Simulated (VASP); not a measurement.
# SmO (Fm-3m) in VASP: a series of runs, part 2 of 2

VASP 6.6.1.

### 3 Single point, PBE, collinear spin, ferromagnetic start

run.py

```python
from ase.calculators.vasp import Vasp
from ase.dft.bandgap import bandgap
from ase.io import read

atoms = read('SmO.cif', primitive_cell=True, subtrans_included=False)
atoms.set_initial_magnetic_moments([5.0, 0.0])
calc = Vasp(
    directory='calc',
    xc='pbe',
    pp='PBE',
    setups={'base': 'minimal', 'Sm': '_3'},
    prec='Accurate',
    encut=600,
    ediff=1e-06,
    ismear=0,
    sigma=0.05,
    lreal=False,
    lasph=True,
    nelm=150,
    algo='Normal',
    isif=2,
    lwave=False,
    lcharg=False,
    ispin=2,
    lorbit=11,
    lmaxmix=6,
    kpts=[9, 9, 9],
    gamma=True,
)
atoms.calc = calc

print('energy (eV):', atoms.get_potential_energy())
print('free energy (eV):', atoms.get_potential_energy(force_consistent=True))
print('forces (eV/A):')
print(atoms.get_forces())
print('stress (eV/A^3, Voigt):', atoms.get_stress())
print('Fermi level (eV):', calc.get_fermi_level())
print('moment (muB):', atoms.get_magnetic_moment())
print('site moments (muB):', atoms.get_magnetic_moments())
gap, top, bottom = bandgap(calc)
print('band gap (eV):', gap, 'from (spin, k, band)', top, 'to', bottom)
```

SmO.cif

```cif
data_SmO
_cell_length_a 5.03200000
_cell_length_b 5.03200000
_cell_length_c 5.03200000
_cell_angle_alpha 90.00000000
_cell_angle_beta 90.00000000
_cell_angle_gamma 90.00000000
_space_group_name_H-M_alt 'Fm-3m'
_space_group_name_Hall '-F 4 2 3'
_space_group_IT_number 225
loop_
_space_group_symop_operation_xyz
'x,y,z'
'-x,-y,-z'
'-y,x,z'
'y,-x,-z'
'-x,-y,z'
'x,y,-z'
'y,-x,z'
'-y,x,-z'
'x,-y,-z'
'-x,y,z'
'-y,-x,-z'
'y,x,z'
'-x,y,-z'
'x,-y,z'
'y,x,-z'
'-y,-x,z'
'z,x,y'
'-z,-x,-y'
'z,-y,x'
'-z,y,-x'
'z,-x,-y'
'-z,x,y'
'z,y,-x'
'-z,-y,x'
'-z,x,-y'
'z,-x,y'
'-z,-y,-x'
'z,y,x'
'-z,-x,y'
'z,x,-y'
'-z,y,x'
'z,-y,-x'
'y,z,x'
'-y,-z,-x'
'x,z,-y'
'-x,-z,y'
'-y,z,-x'
'y,-z,x'
'-x,z,y'
'x,-z,-y'
'-y,-z,x'
'y,z,-x'
'-x,-z,-y'
'x,z,y'
'y,-z,-x'
'-y,z,x'
'x,-z,y'
'-x,z,-y'
'x,y+1/2,z+1/2'
'-x,-y+1/2,-z+1/2'
'-y,x+1/2,z+1/2'
'y,-x+1/2,-z+1/2'
[... 63 lines left out ...]
'-z+1/2,y,-x+1/2'
'z+1/2,-x,-y+1/2'
'-z+1/2,x,y+1/2'
'z+1/2,y,-x+1/2'
'-z+1/2,-y,x+1/2'
'-z+1/2,x,-y+1/2'
'z+1/2,-x,y+1/2'
'-z+1/2,-y,-x+1/2'
'z+1/2,y,x+1/2'
'-z+1/2,-x,y+1/2'
'z+1/2,x,-y+1/2'
'-z+1/2,y,x+1/2'
'z+1/2,-y,-x+1/2'
'y+1/2,z,x+1/2'
'-y+1/2,-z,-x+1/2'
'x+1/2,z,-y+1/2'
'-x+1/2,-z,y+1/2'
'-y+1/2,z,-x+1/2'
'y+1/2,-z,x+1/2'
'-x+1/2,z,y+1/2'
'x+1/2,-z,-y+1/2'
'-y+1/2,-z,x+1/2'
'y+1/2,z,-x+1/2'
'-x+1/2,-z,-y+1/2'
'x+1/2,z,y+1/2'
'y+1/2,-z,-x+1/2'
'-y+1/2,z,x+1/2'
'x+1/2,-z,y+1/2'
'-x+1/2,z,-y+1/2'
'x+1/2,y+1/2,z'
'-x+1/2,-y+1/2,-z'
'-y+1/2,x+1/2,z'
'y+1/2,-x+1/2,-z'
'-x+1/2,-y+1/2,z'
'x+1/2,y+1/2,-z'
'y+1/2,-x+1/2,z'
'-y+1/2,x+1/2,-z'
'x+1/2,-y+1/2,-z'
'-x+1/2,y+1/2,z'
'-y+1/2,-x+1/2,-z'
'y+1/2,x+1/2,z'
'-x+1/2,y+1/2,-z'
'x+1/2,-y+1/2,z'
'y+1/2,x+1/2,-z'
'-y+1/2,-x+1/2,z'
'z+1/2,x+1/2,y'
'-z+1/2,-x+1/2,-y'
'z+1/2,-y+1/2,x'
'-z+1/2,y+1/2,-x'
'z+1/2,-x+1/2,-y'
'-z+1/2,x+1/2,y'
'z+1/2,y+1/2,-x'
'-z+1/2,-y+1/2,x'
'-z+1/2,x+1/2,-y'
'z+1/2,-x+1/2,y'
'-z+1/2,-y+1/2,-x'
'z+1/2,y+1/2,x'
'-z+1/2,-x+1/2,y'
'z+1/2,x+1/2,-y'
'-z+1/2,y+1/2,x'
'z+1/2,-y+1/2,-x'
'y+1/2,z+1/2,x'
'-y+1/2,-z+1/2,-x'
'x+1/2,z+1/2,-y'
'-x+1/2,-z+1/2,y'
'-y+1/2,z+1/2,-x'
'y+1/2,-z+1/2,x'
'-x+1/2,z+1/2,y'
'x+1/2,-z+1/2,-y'
'-y+1/2,-z+1/2,x'
'y+1/2,z+1/2,-x'
'-x+1/2,-z+1/2,-y'
'x+1/2,z+1/2,y'
'y+1/2,-z+1/2,-x'
'-y+1/2,z+1/2,x'
'x+1/2,-z+1/2,y'
'-x+1/2,z+1/2,-y'
loop_
_atom_site_label
_atom_site_type_symbol
_atom_site_symmetry_multiplicity
_atom_site_Wyckoff_symbol
_atom_site_fract_x
_atom_site_fract_y
_atom_site_fract_z
_atom_site_occupancy
Sm1 Sm 4 a 0.0000000000 0.0000000000 0.0000000000 1
O1 O 4 b 0.5000000000 0.0000000000 0.0000000000 1
```

Potentials or basis: VASP PAW PBE potentials, release 64 (Sm_3, O), 4f in core.

Command:

```bash
$ python run.py
```

The log of the run:

```text
energy (eV): -15.10595174
free energy (eV): -15.10662152
forces (eV/A):
[[-0.  0.  0.]
 [ 0. -0. -0.]]
stress (eV/A^3, Voigt): [0.03135239 0.03135239 0.03135239 0.         0.         0.        ]
Fermi level (eV): 6.00514937
moment (muB): -0.0006933
site moments (muB): [-0. -0.]
band gap (eV): 0.0 from (spin, k, band) (None, None, None) to (None, None, None)
```

OUTCAR:

```text
ENCUT = 600.000000
   EDIFF = 1.00e-06
   GGA = PE
   PREC = Accurate
   ISIF = 2
   ISMEAR = 0
   ISPIN = 2
   LORBIT = 11
   NELM = 150
   LASPH = .TRUE.
[... 1116 lines left out ...]

 total charge

# of ion       s       p       d       tot
------------------------------------------
    1        2.113   5.945   1.063   9.121
    2        1.554   3.407   0.000   4.961
--------------------------------------------------
tot          3.667   9.352   1.063  14.082

 magnetization (x)

# of ion       s       p       d       tot
------------------------------------------
    1       -0.000  -0.000  -0.000  -0.000
    2       -0.000   0.000   0.000  -0.000
--------------------------------------------------
tot         -0.000   0.000  -0.000  -0.000
```

INCAR:

```text
ENCUT = 600.000000
SIGMA = 0.050000
EDIFF = 1.00e-06
ALGO = Normal
GGA = PE
PREC = Accurate
ISIF = 2
ISMEAR = 0
ISPIN = 2
LMAXMIX = 6
LORBIT = 11
NELM = 150
LASPH = .TRUE.
LCHARG = .FALSE.
LWAVE = .FALSE.
LREAL = .FALSE.
MAGMOM = 1*5.0000 1*0.0000
```

Wall time 22 s (1 thread of AMD EPYC 9R45 (Zen 5), shared host); peak memory 0.16 GiB.

What came out:

```
Free energy                                           : -15.1066 eV
Pressure                                              : -5.0 GPa
Band gap on the k mesh                                : none (metal or under the smearing width)
Net moment                                            : 0.00 μB per cell
Valence electrons inside the program's atomic spheres : Sm 9.12; O 4.96
```

Caveat: the magnetic or orbital state may not be the lowest; spin-orbit coupling is left out, which moves the levels of the heavy elements; the 4f electrons are frozen in the core as for a trivalent ion, so they carry no moment and show no levels. With open d or f shells a metallic result of PBE can be an artefact of self-interaction; +U or a hybrid may open a gap.
